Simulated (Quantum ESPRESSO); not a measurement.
Crystal: KNbO3.

```
CELL_PARAMETERS angstrom
4.02918 0.00000 0.00000
0.00000 4.02918 0.00000
0.00000 0.00000 4.02918
ATOMIC_POSITIONS crystal
Nb 0.50000 0.50000 0.50000
K 0.00000 0.00000 0.00000
O 0.50000 0.50000 0.00000
O 0.50000 0.00000 0.50000
O 0.00000 0.50000 0.50000
```

Measurements of this composition are mostly on another form, of space group No. 38.

| Item | Value |
| --- | --- |
| Program | Quantum ESPRESSO 7.5 |
| Task | phonons |
| Functional | PBEsol |
| Potentials or basis | PseudoDojo 0.4.1 SR PBEsol standard |
| Cutoff | 1143 eV |
| Density cutoff | 4572 eV |
| k mesh | 6 × 6 × 6, shifted |
| Occupations | fermi-dirac, width 0.05 eV |
| Spin | no spin polarisation |
| Mixing beta | 0.5 |
| Most SCF iterations | 120 |
| SCF threshold | 1e-09 Ry |

The cell and the atoms were relaxed first, to 12.65 Å³/atom (a = 3.984 Å, b = 3.984 Å, c = 3.984 Å, α = 90.00°, β = 90.00°, γ = 90.00°), and the response was taken there.

The first run showed a gap, so the response started from a second, tighter run with fixed occupations.

Q: Which infrared line is the strongest?

A: The T1u mode at 488 cm⁻¹, with 62.6 (D/Å)²/amu summed over its components.

Optical modes at Γ, degenerate ones joined, polar ones without the macroscopic field:
```csv
cm⁻¹,components,symmetry,active in,"IR intensity, summed ((D/Å)²/amu)"
184i,3,T1u,IR,252.82
181,3,T1u,IR,5.02
245,3,T2u,silent,0.00
488,3,T1u,IR,62.58
```

Zone-centre frequencies without and with the macroscopic field along z (cm⁻¹):
```
                                     optical modes in rising order
       without  184i 184i 184i 181 181 181 245 245 245 488 488 488
with the field   184i 184i 176 181 181 245 245 245 398 488 488 784
```

Born effective charge tensors (e):
atom 1, Nb
```
9.53 0.00 0.00
0.00 9.53 0.00
0.00 0.00 9.53
```
atom 2, K
```
1.14 0.00 0.00
0.00 1.14 0.00
0.00 0.00 1.14
```
atom 3, O
```
-1.71  0.00  0.00
 0.00 -1.71  0.00
 0.00  0.00 -7.21
```
atom 4, O
```
-1.71  0.00  0.00
 0.00 -7.21  0.00
 0.00  0.00 -1.71
```
atom 5, O
```
-7.21  0.00  0.00
 0.00 -1.71  0.00
 0.00  0.00 -1.71
```

Caveat: some modes are imaginary.

Cost: the PBEsol phonon run behind this took 11 min of wall time on one thread of Intel Xeon 6975P-C (Granite Rapids). The host was shared with other jobs, which can slow a run.
